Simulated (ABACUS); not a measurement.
# P2Ru (Pnnm) in ABACUS: single point with LDA

Aim: the single point of P2Ru with LDA.

Everything below comes from runs of ABACUS 3.10.1. Logs are shortened: lines on timing, memory, paths and dates and some standing lists are left out, and cuts for length are marked.

### Step 1. Starting point

Symmetry: Pnnm, No. 58, orthorhombic system. Conventional cell: a = 5.117 Å, b = 5.891 Å, c = 2.871 Å, α = 90.00°, β = 90.00°, γ = 90.00°. Ru (site symmetry 2/m) has 6 P at 2.35 to 2.37 Å as nearest neighbours. P (site symmetry m) has 1 P at 2.23 Å and 3 Ru at 2.35 to 2.37 Å as nearest neighbours.

### Step 2. Single point, LDA

INPUT

```
INPUT_PARAMETERS
suffix              P2Ru
calculation         scf
basis_type          pw
pseudo_dir          ./
symmetry            1
dft_functional      pz
ecutwfc             40
pseudo_rcut         10
nspin               1
nbands              38
ks_solver           dav
smearing_method     fd
smearing_sigma      0.00367493
scf_thr             1e-08
scf_nmax            100
mixing_type         broyden
mixing_beta         0.7
cal_force           1
cal_stress          1
ecutrho             320
out_chg             1
out_pot             2
out_elf             0
kpar                4
```

STRU

```
ATOMIC_SPECIES
Ru 101.0700 ru_lda_v1.2.uspp.F.UPF
P 30.9738 p_lda_v1.5.uspp.F.UPF

LATTICE_CONSTANT
1.8897261246

LATTICE_VECTORS
5.1169000000 0.0000000000 0.0000000000
0.0000000000 5.8915000000 0.0000000000
0.0000000000 0.0000000000 2.8709000000

ATOMIC_POSITIONS
Cartesian

Ru
0.0
2
2.5584500000 2.9457500000 1.4354500000 1 1 1
0.0000000000 0.0000000000 0.0000000000 1 1 1

P
0.0
4
1.7310472700 5.1415120500 1.4354500000 1 1 1
3.3858527300 0.7499879500 1.4354500000 1 1 1
4.2894972700 3.6957379500 0.0000000000 1 1 1
0.8274027300 2.1957620500 0.0000000000 1 1 1
```

KPT

```
K_POINTS
0
Gamma
4 4 7 0 0 0
```

Potentials or basis: GBRV ultrasoft 1.5 LDA, plane waves.

The run is started by

```bash
$ OMP_NUM_THREADS=1 mpirun -np 4 abacus > log
```

running log:

```text
ABACUS v3.10.1

               Atomic-orbital Based Ab-initio Computation at UStc

 ------------------------------------------------------------------------------------

 READING GENERAL INFORMATION
                           global_out_dir = OUT.P2Ru/
                           global_in_card = INPUT
                               pseudo_dir = ./
                              orbital_dir =
                                    DSIZE = 4
                                    GSIZE = 1

 READING UNITCELL INFORMATION
                                    ntype = 2
                  lattice constant (Bohr) = 1.88973
              lattice constant (Angstrom) = 1

 READING ATOM TYPE 1
                               atom label = Ru
                      L=0, number of zeta = 1
                      L=1, number of zeta = 1
                      L=2, number of zeta = 1
             number of atom for this type = 2

 READING ATOM TYPE 2
                               atom label = P
                      L=0, number of zeta = 1
                      L=1, number of zeta = 1
                      L=2, number of zeta = 1
             number of atom for this type = 4

                        TOTAL ATOM NUMBER = 6
CARTESIAN COORDINATES ( UNIT =       1.889726124600 Bohr ).
    atom                   x                   y                   z     mag                  vx                  vy                  vz
tauc_Ru1            2.5584500000        2.9457500000        1.4354500000  0.0000        0.0000000000        0.0000000000        0.0000000000
tauc_Ru2            0.0000000000        0.0000000000        0.0000000000  0.0000        0.0000000000        0.0000000000        0.0000000000
tauc_P1            1.7310472700        5.1415120500        1.4354500000  0.0000        0.0000000000        0.0000000000        0.0000000000
tauc_P2            3.3858527300        0.7499879500        1.4354500000  0.0000        0.0000000000        0.0000000000        0.0000000000
tauc_P3            4.2894972700        3.6957379500        0.0000000000  0.0000        0.0000000000        0.0000000000        0.0000000000
tauc_P4            0.8274027300        2.1957620500        0.0000000000  0.0000        0.0000000000        0.0000000000        0.0000000000

                          Volume (Bohr^3) = 584.047
                             Volume (A^3) = 86.5467

 Lattice vectors: (Cartesian coordinate: in unit of a_0)
              +5.1169                  +0                  +0
                   +0             +5.8915                  +0
                   +0                  +0             +2.8709
 Reciprocal vectors: (Cartesian coordinate: in unit of 2 pi/a_0)
            +0.195431                  -0                  +0
                   -0           +0.169736                  -0
                   +0                  -0           +0.348323
 The esolver type has been set to : ksdft_pw

                PAO radial cut off (Bohr) = 10

 Read in pseudopotential file is ru_lda_v1.2.uspp.F.UPF
                     pseudopotential type = US
          exchange-correlation functional = PZ
                 nonlocal core correction = 1
[... 236 lines left out ...]

 number of pseudo atomic orbitals for Ru is 5
WARNING: norm of atomic wavefunction # 4 of atomic type Ru is 0.999994, renormalized
WARNING: norm of atomic wavefunction # 5 of atomic type Ru is 0.999749, renormalized

 number of pseudo atomic orbitals for P is 2
WARNING: norm of atomic wavefunction # 2 of atomic type P is 0.999976, renormalized

 -------------------------------------------
 SELF-CONSISTENT
 -------------------------------------------
                                 init_chg = atomic

 PW ALGORITHM --------------- ION=   1  ELEC=   1--------------------------------

 Density error is 2.86228091617
                          Error Threshold = 0.01
----------------------------------------------------------
     Energy           Rydberg                 eV
----------------------------------------------------------
 E_KohnSham     -449.8992624967      -6121.1934959523
 E_Harris       -480.3718798588      -6535.7947250512
 E_Fermi        1.1469665164         15.6052800386
----------------------------------------------------------
[... 75 lines left out ...]
 Density error is 1.24703375313e-09
                          Error Threshold = 9.03928180661e-11
----------------------------------------------------------
     Energy           Rydberg                 eV
----------------------------------------------------------
 E_KohnSham     -451.4360035117      -6142.1019301068
 E_KS(sigma->0) -451.4359966473      -6142.1018367116
 E_Harris       -451.4355871448      -6142.0962651442
 E_band         -18.5017524937       -251.7292569007
 E_one_elec     -160.5824673346      -2184.8365546494
 E_Hartree      108.0388575511       1469.9440681058
 E_xc           -75.7308593125       -1030.3712010860
 E_Ewald        -323.1615206869      -4396.8380556869
 E_entropy(-TS) -0.0000137288        -0.0001867902
 E_descf        0.0000000000         0.0000000000
 E_exx          0.0000000000         0.0000000000
 E_Fermi        1.0266886273         13.9688154026
----------------------------------------------------------

 charge density convergence is achieved
 final etot is -6142.1019301 eV
 EFERMI = 13.968815403 eV
The vacuum level is 11.617962514 eV

 STATE ENERGY(eV) AND OCCUPATIONS    NSPIN == 1
 1/9 kpoint (Cartesian) = 0.0000 0.0000 0.0000 (2511 pws)
       1       -58.4875      0.0178571
       2       -58.4870      0.0178571
       3       -28.7079      0.0178571
       4       -28.7039      0.0178571
       5       -28.5489      0.0178571
       6       -28.5477      0.0178571
[... 230 lines left out ...]
      37        21.3842    1.39159e-66
      38        21.3842    1.39159e-66

[... levels at 3 further k points ...]

------------------------------------------------------------------------------------------
 TOTAL-FORCE (eV/Angstrom)
------------------------------------------------------------------------------------------
                       Ru1         0.0000000000         0.0000000000         0.0000000000
                       Ru2         0.0000000000         0.0000000000         0.0000000000
                        P1        -0.1885992505        -0.1088152426         0.0000000000
                        P2         0.1885992505         0.1088152426         0.0000000000
                        P3        -0.1885992505         0.1088152426         0.0000000000
                        P4         0.1885992505        -0.1088152426         0.0000000000
------------------------------------------------------------------------------------------

----------------------------------------------------------------
 TOTAL-STRESS (KBAR)
----------------------------------------------------------------
       -54.3736568001         0.0000000000         0.0000000000
         0.0000000000       -57.7682475719         0.0000000000
         0.0000000000         0.0000000000       -41.9261890872
----------------------------------------------------------------
 TOTAL-PRESSURE: -51.356031 KBAR

 --------------------------------------------
 !FINAL_ETOT_IS -6142.1019301067590277 eV
 --------------------------------------------
```

stdout:

```text
ABACUS v3.10.1

               Atomic-orbital Based Ab-initio Computation at UStc

%%%%%%%%%%%%%%%%%%%%%%%%%%%%%%%%%%%%%%%%%%%%%%%%%%%%%%%%%%%%%%%%%%%%%%%%%%%%%%%%%%%%%%%%%%%%%%%%%%%%%%%%%
 Warning: the number of valence electrons in pseudopotential > 8 for Ru: [Kr] 4d7 5s1
[... 35 lines left out ...]
 TOTAL-STRESS (KBAR)
----------------------------------------------------------------
       -54.3736568001         0.0000000000         0.0000000000
         0.0000000000       -57.7682475719         0.0000000000
         0.0000000000         0.0000000000       -41.9261890872
----------------------------------------------------------------
 TOTAL-PRESSURE: -51.356031 KBAR
```

Run time: 55 s. Hardware: 4 MPI ranks of Intel Xeon Platinum 8375C at 2.90GHz (Ice Lake), shared host; peak memory 1.2 GiB.

Results:

```yaml
Free_energy: -6142.1019 eV
Pressure: -5.1 GPa
Largest_force: 0.218 eV/Å
Band_gap_on_the_k_mesh: 0.54 eV, indirect (least direct gap 1.02 eV)
```

Forces on the atoms (eV/Å):
```
Ru   0.000  0.000  0.000
Ru   0.000  0.000  0.000
P   -0.189 -0.109  0.000
P    0.189  0.109  0.000
P   -0.189  0.109  0.000
P    0.189 -0.109  0.000
```

Caveat: there are fewer bands than atomic start orbitals, so a level may be missed at k points of high symmetry; an odd mesh through Γ misses points on the zone boundary, where band edges often lie.
